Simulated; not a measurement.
## P2Ru

```xyz
6
Lattice="5.1169 0.0000 0.0000 0.0000 5.8915 0.0000 0.0000 0.0000 2.8709" Properties=species:S:1:pos:R:3 pbc="T T T"
P     0.8274    2.1958    0.0000
P     4.2895    3.6957    0.0000
P     3.3859    0.7500    1.4354
P     1.7310    5.1415    1.4354
Ru    0.0000    0.0000    0.0000
Ru    2.5585    2.9457    1.4354
```

Atom numbers follow the list: P1, P2, P3, P4, Ru5, Ru6.

The cell is COD entry 9009913, as deposited and not checked against the literature; nothing was relaxed.

Levels of theory: DFT, PBE, all-electron LAPW, scalar-relativistic; DFT, PBE, PAW with the program's default frozen-core files, scalar-relativistic; DFT, PBE, all-electron PAW with datasets made for the crystal, scalar-relativistic.

For LAPW: a Γ-centred 7×6×12 k mesh, Fermi–Dirac smearing of 0.05 eV, basis error target 1 meV/atom, no spin polarisation. PAW takes a cutoff of 420 eV at this cell. The crystal-made all-electron datasets (AE datasets) take a cutoff of 300 eV at this cell. The runs share mesh, smearing and spin set-up. Values come from LAPW unless marked.

No spin–orbit coupling: at heavy atoms the gradients can be off by tens of per cent for that reason.

```yaml
Pressure_at_this_cell: 3.79 GPa
Band_gap: 0.49 eV, indirect from T (0, 0.5, 0.5) to the line Γ–Z (0, 0, 0.5)
Stress_xx_yy_zz_compression_positive: 3.80, 3.45, 4.13 GPa
Largest_force: 0.040 eV/Å on P3
Smallest_direct_gap_on_the_path: 1.27 eV
Löwdin_charges_with_0.49_e_of_the_cell_spilling_out_of_the_atomic_basis_so_their_sizes_and_signs_hang_on_that_basis: P1 0.08, Ru5 0.08 e
Bader_charges_from_the_PAW_run: P1 -0.07, Ru5 +0.14 e
Field_gradients_Vzz_crystal-made_datasets: P1 -7.65 (η = 0.72), Ru5 15.93 (η = 0.95) in 10²¹ V/m²
Volume_per_atom: 14.42 Å³
```

Time and hardware: 3 timed runs behind this (inputs of 6 atoms) took 61 s to 4.2 min of wall time each, on 2 threads (processor not recorded). The program was a development build.
